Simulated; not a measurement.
## Strain response of Ga$_{2}$Pt

The calculation used DFT PBEsol, scalar-relativistic, plane waves, PAW. (420 eV cutoff, 8×8×6 k-mesh, Gaussian smearing of 0.10 eV, no spin polarisation)

The relaxed crystal:

```yaml
crystal:
  lattice:
    - [2.95972, 2.95972, 0.00000]
    - [-2.95972, 2.95972, 0.00000]
    - [0.00000, 0.00000, 5.91944]
  atoms:
    - { symbol: Ga, position: [0.00000, 0.50000, 0.75000] }
    - { symbol: Ga, position: [0.50000, 0.00000, 0.75000] }
    - { symbol: Ga, position: [0.50000, 0.00000, 0.25000] }
    - { symbol: Ga, position: [0.00000, 0.50000, 0.25000] }
    - { symbol: Pt, position: [0.00000, 0.00000, 0.00000] }
    - { symbol: Pt, position: [0.50000, 0.50000, 0.50000] }
```

Deformation: uniaxial strain along c, with the lengths of a and b and the atoms relaxed and the angles held, all within the symmetry that the strain leaves. Energies are extrapolated to zero smearing. On this cell's mesh the reference holds a stress of up to 0.13 GPa.

Spin–orbit coupling is left out, which can shift energies with elements as heavy as these.

| strain (%) | ΔE (meV/atom) | a (Å) | b (Å) | c (Å) |
| --- | --- | --- | --- | --- |
| -3.0 | 1.3 | 4.244 | 4.244 | 5.742 |
| -2.0 | 0.4 | 4.226 | 4.226 | 5.801 |
| -1.0 | 0.0 | 4.207 | 4.207 | 5.860 |
| +0.0 | 0.0 | 4.186 | 4.186 | 5.919 |
| +1.0 | 0.4 | 4.168 | 4.168 | 5.979 |
| +2.0 | 1.1 | 4.150 | 4.150 | 6.038 |
| +3.0 | 2.4 | 4.132 | 4.132 | 6.097 |

Task: What stiffness (1/V) d²E/dε² at zero strain does a cubic fit over all points give?

Result: A cubic fit gives (1/V) d²E/dε² = 38 GPa at zero strain (Young's modulus along this axis, angles held).

Task: How does the free axis a answer a small strain?

Result: Between the innermost points its strain is -0.46 times the applied one.

Cost: 7 runs of about 8.5 core-minutes in all, on Arm Neoverse V1 (shared hosts).